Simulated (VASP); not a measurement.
TiOs: single point with PBE

TiOs:

```
Ti Os
1.0
     3.08000    0.00000    0.00000
     0.00000    3.08000    0.00000
     0.00000    0.00000    3.08000
Ti Os
1 1
Direct
  0.50000 0.50000 0.50000
  0.00000 0.00000 0.00000
```

```
Program             : VASP 6.6.1
Task                : single point
Functional          : PBE
Potentials or basis : VASP PAW PBE potentials, release 64 (Ti_sv, Os)
Cutoff              : 520 eV
k mesh              : 13 × 13 × 13
Occupations         : fermi-dirac, width 0.03 eV
Spin                : no spin polarisation
```

```yaml
Pressure: 3.3 GPa
Band_gap_on_the_k_mesh: none (metal or under the smearing width)
```

Levels at points of the mesh, in eV from the Fermi level:
```tsv
k point	band 8	band 9	band 10	band 11	band 12	band 13
(0.00, 0.00, 0.00)	-1.37	-1.37	-1.37	1.82	1.82	3.62
```

Wall time 18 s on 1 thread of AMD EPYC 9R45 96-Core Processor (Zen 5), on a shared host, peak memory 0.14 GiB.

The run has no spin-orbit coupling, so splittings on Os are missing.
